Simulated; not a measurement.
Ti₂O₃: what a change does to the field gradients

Base: a structure deposited in the COD, ions relaxed with PBE at fixed cell.

```xyz
10
Lattice="2.5745 1.4864 4.5473 -2.5745 1.4864 4.5473 0.0000 -2.9728 4.5473" Properties=species:S:1:pos:R:3 pbc="T T T"
Ti    0.0000    0.0000   11.5428
Ti    0.0000    0.0000    8.9201
Ti    0.0000    0.0000    2.0991
Ti    0.0000    0.0000    4.7218
O    -0.9638   -1.4864    5.6842
O     1.7692   -0.0915    5.6842
O    -0.8053    1.5779    5.6842
O     0.9638    1.4864    7.9578
O    -1.7692    0.0915    7.9578
O     0.8053   -1.5779    7.9578
```

Atom numbers follow the list; atoms alike are taken as one site, whose name carries the number of the first.

Method: Kohn–Sham DFT, PBE, plane waves and PAW, scalar-relativistic, collinear spin, 420 eV cutoff, Γ-centred 9×9×9 k-points, Fermi–Dirac smearing 0.05 eV. Start moments as typed (μB): 1 on each Ti, none on the rest.

Problem. Variant: z compressed by 2 %, ions relaxed. What happens to the gradients (10²¹ V/m²)?

Solution. 

```tsv
site	atoms	V_zz base	η base	V_zz variant	η variant
Ti	1, 2, 3, 4	-1.87	0.00	-1.67	0.00
O	5, 6, 7, 8, 9, …	-2.76	0.05	-2.67	0.17
```

The largest change of V_zz is on Ti, from -1.87 to -1.67. In per cent, |V_zz| changes by -3 on O (all sites that start above 2).

The run finds no gap above 0.1 eV (a metal, or nearly one), so the gradients can move by 10 % or more with the k-mesh. Semilocal functionals can leave a metal where correlation in the d or f shell opens a gap in the real compound, and that would change the values at and beside Ti. The start moments die out, and the run ends without spin.
For the base: At this cell the principal stresses reach 5 GPa in size with PBE, which can matter for small gradients.
For the variant: At this changed cell the PBE pressure is 6 GPa.

Cost: of two timed runs behind this (inputs of 10 atoms), the shorter took 55 s of wall time and the longer 59 s, on 4 threads of Intel Xeon Platinum 8259CL (Skylake/Cascade Lake). Launch command: `dft run input.yaml --threads 4 --pin off --max-ram 8192MiB --backend cpu --events-out ev --progress --plain --runs-dir out`. The hosts were shared, and the program was a development build.
